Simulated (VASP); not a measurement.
MgAl2C2:

```
Al Mg C
1.0
     3.37700    0.00000    0.00000
    -1.68850    2.92457    0.00000
     0.00000    0.00000    5.81700
Al Mg C
2 1 2
Direct
  0.66667 0.33333 0.62270
  0.33333 0.66667 0.37730
  0.00000 0.00000 0.00000
  0.66667 0.33333 0.26540
  0.33333 0.66667 0.73460
```

Base run:

```yaml
Program: VASP 6.6.1
Functional: RPBE
Potentials_or_basis: VASP PAW PBE potentials, release 64 (Al, Mg, C)
Cutoff: 520 eV
k_mesh: 7 × 7 × 4
Occupations: fermi-dirac, width 0.05 eV
Spin: no spin polarisation
```

Its results: band gap on the k mesh 1.67 eV, indirect (least direct gap 2.57 eV); pressure 5.7 GPa; largest force 3.095 eV/Å.

After a change of settings the same cell gave: band gap on the k mesh 1.69 eV, indirect (least direct gap 2.60 eV); pressure 2.8 GPa; largest force 3.090 eV/Å. Which change was it?
A. functional from RPBE to r2SCAN; further incar settings from ALGO = Fast; EDIFF = 1e-07; NBANDS = 16 to ALGO = Normal; EDIFF = 1e-07; NBANDS = 16
B. functional from RPBE to BLYP
C. functional from RPBE to AM05
D. functional from RPBE to PW91

D.

PW91 binds more tightly than RPBE, so the same cell stands under less pressure.

Caveats: the PAW data sets were made with another functional, which shifts forces and pressure a little.

Timing: 12 timed runs behind this (inputs of 5 atoms) took 52 s to 4.4 min of wall time each (median 70 s), on one MPI rank of Intel Xeon Platinum 8488C (Sapphire Rapids). Of these: RPBE band structure, 53 s; AM05 band structure, 69 s; BLYP band structure, 87 s; r2SCAN band structure, 4.4 min. This isn't a like-for-like benchmark. The hosts were shared with other jobs, which can slow a run.
